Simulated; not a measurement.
**NaAg3: moving Ag off its site**

NaAg3, Pm-3m, a = 4.244 Å. The structure is a Materials Project entry; whether it is the stable form wasn't checked. The program: PBE, PAW, 420 eV, Γ-centred 12×12×12 mesh on 4 atoms, Gaussian smearing 0.15 eV; no spin polarisation.

```xyz
4
Lattice="4.2442 0.0000 0.0000 0.0000 4.2442 0.0000 0.0000 0.0000 4.2442" Properties=species:S:1:pos:R:3 pbc="T T T"
Na    0.0000    0.0000    0.0000
Ag    0.0000    2.1221    2.1221
Ag    2.1221    0.0000    2.1221
Ag    2.1221    2.1221    0.0000
```

Atom 2 (Ag) moves by x along the unit vector (-1.000, 0.000, 0.000), with its periodic images; all else is held. y is the free energy of the cell over the start, F the force along the path summed over the moved atoms. Symmetry makes y even in x.

| x (Å) | y (meV) | F (eV/Å) |
| --- | --- | --- |
| -0.600 | ? | ? |
| -0.200 | 54.1 | 0.56 |
| 0.000 | 0.0 | 0.00 |
| 0.100 | 13.2 | -0.27 |
| 0.300 | 125.9 | -0.89 |
| 0.400 | 234.1 | -1.29 |
| 0.500 | 386.0 | -1.76 |

Task: Fit y = c2 x² + c4 x⁴ to the energies of the other rows, give the force constant, and predict energy and force of the missing row.

Result: Least squares on the rows shown. y = 1317.8 x² + 905.31 x⁴. The force constant is 2 c2 = 2.64 eV/Å² (for all images moving together, not for a lone atom). The force −dy/dx at the missing row is 2.36 eV/Å (computed 2.32). At x = -0.600 the fit asked for gives 591.7 meV. The run gave 589.7 meV, so the fit is 2.0 meV too high, a small miss on the scale of the series.

Cost: 7 runs of about 3.4 core-minutes in all, on Intel Xeon Platinum 8488C (Sapphire Rapids) (shared hosts).